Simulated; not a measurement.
**SrGe$_{2}$Pd$_{2}$: do energies and stresses tell the same story?**

Theory: DFT PBE, scalar-relativistic, plane waves, PAW.

Settings: cutoff 420 eV, Γ-centred mesh 12×12×12 on the computed 5-atom cell, Gaussian smearing of 0.10 eV; no spin polarisation.

Relaxed cell: I4/mmm, a = 4.452 Å, b = 4.452 Å, c = 10.307 Å, α = 90.00°, β = 90.00°, γ = 90.00°, 5 atoms in the primitive cell. Whether it is the stable form of this composition wasn't checked.

Energies at zero smearing and pressures from the stress tensor, at volumes with shape and atoms relaxed:
```csv
V (Å³/atom),E − E(first) (meV/atom),P (GPa)
18.591,0.00,9.16
19.204,-27.87,5.51
19.817,-42.97,2.48
20.429,-47.51,0.01
21.042,-43.51,-2.00
21.655,-32.70,-3.58
22.472,-10.39,-5.09
```

Question: Check P = −dE/dV between neighbouring volumes, and get the bulk modulus from the pressures alone.

Answer: With 1 eV/Å³ = 160.2 GPa:
| middle V (Å³/atom) | −ΔE/ΔV (GPa) | mean P (GPa) |
| --- | --- | --- |
| 18.897 | 7.286 | 7.334 |
| 19.510 | 3.946 | 3.995 |
| 20.123 | 1.189 | 1.244 |
| 20.736 | -1.047 | -0.998 |
| 21.349 | -2.827 | -2.791 |
| 22.064 | -4.373 | -4.336 |

The two differ by 0.06 GPa at most. The mean of two end pressures misses the average over a step by about ΔV² P″/12, up to 0.06 GPa here; with that taken off 0.02 GPa remains. Around V = 20.429 Å³/atom, the two neighbours give B = −V ΔP/ΔV = 20.429 × 4.48 / 1.226 = 74.7 GPa, against B0 = 73.3 GPa from the Birch–Murnaghan fit of the energies.

Wall times with 5 atoms in the input, where recorded: PBE fixed-volume relaxation (6 runs), 2.2 to 2.6 min each; PBE cell relaxation, 2.9 min; PBE single point, 2.9 min. They ran on one thread (processor not recorded). Launch command: `dft run input.yaml --threads 1 --pin off --max-ram 2560MiB --backend cpu --events-out ev --progress --plain --runs-dir out`. Each time covers all that its run computed. The program was a development build.
